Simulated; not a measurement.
**Two inputs for RbCa2Ta3O10**

Cell: an entry of the Crystallography Open Database (COD), ions relaxed with PBE at fixed cell.

Space group P4/mmm (No. 123); a = 3.8573, c = 15.0440 Å.

```
site  Wyckoff  site symmetry       x       y       z
  Rb       1d          4/mmm  0.5000  0.5000  0.5000
  Ca       2h            4mm  0.5000  0.5000  0.1508
 Ta4       1a          4/mmm  0.0000  0.0000  0.0000
 Ta5       2g            4mm  0.0000  0.0000  0.2857
  O7       2g            4mm  0.0000  0.0000  0.4044
  O9       4i           2mm.  0.0000  0.5000  0.2555
 O13       2f           mmm.  0.0000  0.5000  0.0000
 O15       2g            4mm  0.0000  0.0000  0.1306
```

One atom of each set is listed.

Reference run. Level of theory: DFT, PBE, plane waves and PAW, scalar-relativistic, 420 eV cutoff, Γ-centred 5×5×2 k-points, Fermi–Dirac smearing 0.02 eV.

**Question.** The input is changed as follows: `accuracy`: not typed → high; `kpoints.mp_grid.shift`: not typed → [0.5, 0.5, 0.5]. What happens to V_zz (10²¹ V/m²) and η?

**Answer.** 

```csv
site,V_zz reference,η reference,V_zz changed,η changed
Rb,3.09,0.00,3.09,0.00
Ca,1.24,0.00,1.24,0.00
Ta4,1.96,0.00,1.77,0.00
Ta5,-3.05,0.00,-3.03,0.00
O7,-4.51,0.00,-4.51,0.00
O9,-2.73,0.99,-2.73,0.99
O13,0.71,0.24,0.69,0.10
O15,-0.32,0.00,-0.32,0.00
```

The largest change of V_zz is on Ta4, from 1.96 to 1.77. In per cent, |V_zz| changes by 0 on Rb, 0 on Ca, -10 to -1 on Ta, -3 to 0 on O (all sites that start above 0.5).

On the reference run: At this cell the PBE pressure is 7 GPa, so with PBE the cell would grow if it were relaxed. Without spin–orbit coupling the gradients at and beside Ta can be off by some per cent, at some sites by more. With these PAW files V_zz is typically within 2 to 3 % of all-electron values, but misses above 10 % occur on Ta. The database positions were far from equilibrium, so the relaxed structure may not be the compound's real one.

Run times: of two timed runs behind this (inputs of 16 atoms), the shorter took 5.9 s of wall time and the longer 25 s, on one thread of AMD EPYC 9R45 (Zen 5). Launch command: `dft run input.yaml --threads 1 --pin off --max-ram 2560MiB --backend cpu --events-out ev --progress --plain --runs-dir out`. The hosts were shared with other jobs. The program was a development build.
